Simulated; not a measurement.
# PbO (Litharge): the effect of functional

The system is PbO (Litharge).

```
Pb O
1.0
     3.99000    0.00000    0.00000
     0.00000    3.99000    0.00000
     0.00000    0.00000    5.01000
Pb O
2 2
Direct
  0.50000 0.00000 0.76000
  0.00000 0.50000 0.24000
  0.50000 0.50000 0.00000
  0.00000 0.00000 0.00000
```

Alike in all runs:

* Program: an electronic-structure code
* Task: band structure
* Potentials or basis: all-electron LAPW, scalar-relativistic
* Cutoff: 294 eV (chosen from the basis error)
* Basis error allowed: 0.002 eV/atom
* k mesh: 7 × 7 × 6
* Occupations: fermi-dirac, width 0.05 eV
* Spin: no spin polarisation

```csv
functional,gap on the mesh (eV),pressure (GPa),largest force (eV/Å)
PBEsol,1.36,-0.9,0.33
LDA,1.38,-3.6,0.60
r2SCAN,?,?,?
PBE,1.41,3.0,0.01
```

Problem. What does the run with functional r2SCAN give?

Solution. gap on the mesh 1.71 eV; pressure -0.3 GPa; largest force 0.40 eV/Å.

Caveats: spin-orbit coupling is left out, which as a rule narrows the gap of such compounds by several tenths of an eV; the mesh misses the band edges, which the band path finds closer together.

The runs don't all hold the same shells in valence.

Wall time of the runs with 4 atoms in the input: LDA band structure, 33 s; PBEsol band structure, 34 s; r2SCAN band structure, 35 s; PBE band structure, 37 s. They ran on 2 threads of Arm Neoverse V2. The times give a sense of scale, and aren't a controlled comparison. The hosts were shared with other jobs. The program was a development build.
